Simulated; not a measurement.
Run times of several calculations on Ta2O5

Cell: 14 atoms, space group Pmmn, a = 3.841 Å, b = 13.037 Å, c = 3.874 Å, α = 90.00°, β = 90.00°, γ = 90.00°.

All runs are DFT with the program on 1 thread of Intel Xeon Platinum 8259CL CPU @ 2.50GHz (Skylake/Cascade Lake) (x86_64; 8 cores open to the job, memory cap 3.0 GiB, no GPU), a shared host.

Problem. Rank the runs by wall time, shortest first.
A. single point, PBE with spin–orbit coupling, gradients read without the response of the cores, 420 eV, 5×2×5 k-points, smearing 0.02 eV
B. single point, r2SCAN, gradients read without the response of the cores, 500 eV, 5×2×5 k-points, smearing 0.02 eV
C. single point, PBE, gradients read without the response of the cores, 420 eV, 5×2×5 k-points, smearing 0.02 eV

Solution. C (18 s, 0.58 GiB), B (42 s, 0.95 GiB), A (2.6 min, 1.2 GiB).
